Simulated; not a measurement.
The system is P2W.

```
W P
1.0
     4.25000   -1.58400    0.00000
     4.25000    1.58400    0.00000
    -3.66134    0.00000    6.50659
W P
2 4
Cartesian
  -1.2420 0.0000 4.5969
  6.0807 0.0000 1.9097
  1.2017 0.0000 3.9248
  3.6370 0.0000 2.5818
  3.7539 0.0000 6.3498
  1.0848 0.0000 0.1568
```

Base run:

| Item | Value |
| --- | --- |
| Program | unnamed code |
| Functional | LDA |
| Potentials or basis | built-in PAW |
| Cutoff | 420 eV |
| Density cutoff | 1680 eV |
| k mesh | 9 × 9 × 4 |
| Occupations | fermi-dirac, width 0.05 eV |
| Spin | no spin polarisation |

Its results: band gap on the k mesh none (metal or under the smearing width); pressure -5.6 GPa; largest force 0.179 eV/Å.

**Question.** The run is repeated on the same cell with these changes: functional from LDA to r2SCAN; cutoff from 420 eV to 500 eV; density cutoff from 1680 eV to 2000 eV. What comes out?

**Answer.** Band gap on the k mesh none (metal or under the smearing width); pressure 1.0 GPa; largest force 0.272 eV/Å.

Caveats: the PAW data sets come from PBE, with cores solved anew for the run's functional, which leaves a small shift of forces and pressure.

Not every run made on this cell is shown here.

Wall time of the runs with 6 atoms in the input: LDA band structure, 12 s; r2SCAN band structure, 21 s. They ran on 2 threads of Arm Neoverse V2. The times give a sense of scale, and aren't a controlled comparison. The hosts were shared with other jobs. The program was a development build.
